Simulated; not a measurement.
A run of the program is set up as follows.

Contents of input.yaml:

```yaml
crystal:
  lattice:
    - [1.8870902652, 1.0895120726, 8.7046986292]
    - [-1.8870902652, 1.0895120726, 8.7046986292]
    - [0.0, -2.1790241452, 8.7046986292]
  atoms:
    - { symbol: Se, position: [0.57597467, 0.57597467, 0.57597467] }
    - { symbol: Se, position: [0.75767237, 0.75767237, 0.75767237] }
    - { symbol: Ga, position: [0.95353952, 0.95353952, 0.95353952] }
    - { symbol: Ga, position: [0.04681344, 0.04681344, 0.04681344] }
hamiltonian:
  xc: pbe
  pseudopotentials: { kind: paw }
kpoints:
  mp_grid: { grid: [8, 8, 8] }
scf:
  occupations: { method: gaussian, width: 0.027 }
output:
  forces: true
  stress: true
  eigenvalues: true
```

Potentials or basis: built-in PAW.

Run with:

```console
$ dft run input.yaml --threads 2 --pin off --max-ram 5632MiB --backend cpu --events-out ev --progress --plain --runs-dir out
```

(1) Predict the pressure.

(2) What does it give for the band gap on the k mesh?

Answers

(1) 1.9 GPa.

(2) 1.34 eV, direct.
